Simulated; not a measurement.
Compressing WP$_{2}$: a fit and a missing row

WP$_{2}$, C2/m, a = 8.456 Å, b = 3.147 Å, c = 7.450 Å, β = 119.2°. The structure is a COD entry; whether it is the stable form wasn't checked. The program: PBEsol, PAW, 420 eV, Γ-centred 12×12×6 mesh on 6 atoms, Gaussian smearing 0.10 eV; no spin polarisation. Shape and atoms are relaxed at each volume; pressure is positive in compression.

| V (Å³/atom) | P (GPa) |
| --- | --- |
| 13.555 | ? |
| 13.988 | 6.66 |
| 14.420 | -0.01 |
| 14.853 | -5.65 |
| 15.285 | -10.43 |

**Question.** Take V0 = 14.420 Å³/atom, count pressures from its P0 = -0.01 GPa, fit the third-order Birch–Murnaghan form to the other rows, and predict the missing pressure.

**Answer.** With the Eulerian strain f = ½[(V0/V)^(2/3) − 1] and y = (P − P0)/[3f(1 + 2f)^(5/2)], the form is the line y = B0 + 1.5 B0 (B0′ − 4) f. Rows (f, y): 0.01024, 206.4; -0.00977, 202.2; -0.01905, 200.9. Means f = -0.006193, y = 203.17; Σ(Δf)² = 0.0004481, ΣΔfΔy = 0.08573; the slope is their ratio. y = 204.4 + 191.3 f GPa, so B0 = 204.4 GPa and B0′ = 4 + 2 × (191.3)/(3 × 204.4) = 4.62. At V = 13.555, f = 0.02105, y = 208.43 and P = 14.58 GPa. The run gave 14.49 GPa, so the fit is 0.09 GPa too high, a small miss on the scale of the series. The form still works here, 33 % of the fitted range beyond its end.

Spin–orbit coupling is left out, which can shift energies with elements as heavy as these.

Wall times with 6 atoms in the input, where recorded: PBEsol fixed-volume relaxation (4 runs), 2.6 to 3.6 min each; PBEsol cell relaxation, 5.1 min. They ran on one thread of Arm Neoverse V1. Launch command: `dft run input.yaml --threads 1 --pin off --max-ram 2560MiB --backend cpu --events-out ev --progress --plain --runs-dir out`. This isn't a like-for-like benchmark. The hosts were shared, so the times are rough. The program was a development build.
